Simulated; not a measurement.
Runs of the program on EuFe2As2. It takes space group I4/mmm (No. 139, tetragonal). Conventional cell: a = 3.906 Å, b = 3.906 Å, c = 12.125 Å, α = 90.00°, β = 90.00°, γ = 90.00°. Eu (site symmetry 4/mmm) has 8 As at 3.23 Å and 8 Fe at 3.61 Å as nearest neighbours. As (site symmetry 4mm) has 4 Fe at 2.38 Å as nearest neighbours. Fe (site symmetry -4m2) is surrounded by 4 As at 2.38 Å.

```tsv
spin	gap on the mesh (eV)	pressure (GPa)	moment (μB)	largest force (eV/Å)
collinear, ferromagnetic start	none	-10.9	(a)	(b)
collinear, antiferromagnetic start	none	-8.1	7.00	0.83
off	none	-14.7	-	1.06
collinear, random start	none	-8.1	7.00	0.83
collinear, ferrimagnetic start	none	-8.1	7.00	0.83
```

Alike in all rows: task single point; level PBEsol; potentials or basis built-in PAW; cell as given; k mesh 10 × 10 × 10; cutoff (eV) 420; smearing fermi-dirac 0.05 eV.

Estimate the missing entries.

(a) 8.35; (b) 0.97.

Caveats: without U or exact exchange the f levels are misplaced, which can close gaps and shift moments and volumes; the PAW data sets come from PBE, with cores solved anew for the run's functional, which leaves a small shift of forces and pressure; spin-orbit coupling is left out, which moves the levels of the heavy elements (some runs); forces of over 1 eV/Å show positions far from the minimum, so gaps and moduli don't describe the material at rest (some runs); the starting moments weren't kept (some runs).

A k mesh can miss the band edges, and the runs leave out spin-orbit coupling on As, Eu.

A gap of «none» marks a metal or a gap under the smearing width.

Runs at the PBE level aren't shown here.

Cost: 5 timed runs behind this (PBEsol single point; inputs of 5 atoms) needed 20 s to 5 min of wall time each (median 2.3 min), on 2 threads of Arm Neoverse V1. Launch command: `dft run input.yaml --threads 2 --pin off --max-ram 5632MiB --backend cpu --events-out ev --progress --plain --runs-dir out`. The hosts were shared, so the times are rough. The program was a development build.
